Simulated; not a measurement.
BaZn: one input, then a changed one

Structure from Materials Project entry mp-902 (possibly hypothetical), not relaxed further. The listed cell was then made from it by scaling, straining or moving an atom.

First run: DFT, r2SCAN, all-electron PAW with datasets made for the crystal, scalar-relativistic.

Command: `dft run input.yaml --threads 1 --pin off --max-ram 2048MiB --backend cpu --events-out ev --progress --plain --runs-dir out` The run took 38 s on 1 thread of Arm Neoverse V2 (shared host), peak memory 0.8 GiB.

```yaml
crystal:
  lattice:
    - [4.07851334, -0.0407851334, -0.0407851334]
    - [-0.0407851334, 4.07851334, -0.0407851334]
    - [-0.0407851334, -0.0407851334, 4.07851334]
  atoms:
    - { symbol: Ba, position: [0.0, 0.0, 0.0] }
    - { symbol: Zn, position: [0.5, 0.5, 0.5] }
kpoints:
  mp_grid: { grid: [10, 10, 10] }
scf:
  occupations: { method: fermi_dirac, width: 0.03 }
hamiltonian:
  xc: r2scan
  pseudopotentials: { kind: all_electron, datasets: crystal }
output:
  forces: true
  stress: true
  eigenvalues: true
  efg: { contact_densities: true }
```

Result: converged; pressure 0.05 GPa; no gap on the k mesh; 14 SCF iterations.

Spin–orbit coupling is left out, though it moves levels of the heavy atoms by tenths of an eV or more.

The input is then changed:

```diff
@@ -11,4 +11,6 @@
 scf:
   occupations: { method: fermi_dirac, width: 0.03 }
+  algorithm: direct_min
+  lower_state_search: standard
 hamiltonian:
   xc: r2scan
```

Question: What does the second run give?

Answer: It was refused before any iteration. The program says:
```
Error: hamiltonian.pseudopotentials.datasets: crystal, beside a feature not held to (scf.algorithm: direct_min / scf.convergence.dm_fallback; scf.algorithm: direct_min) — the datasets of this kind: all_electron run are made for its crystal, and no such run has been held to what stands beside, or a reason given rules it out; change each as told or leave it out, or set another kind (and leave the keys of all_electron out)
```
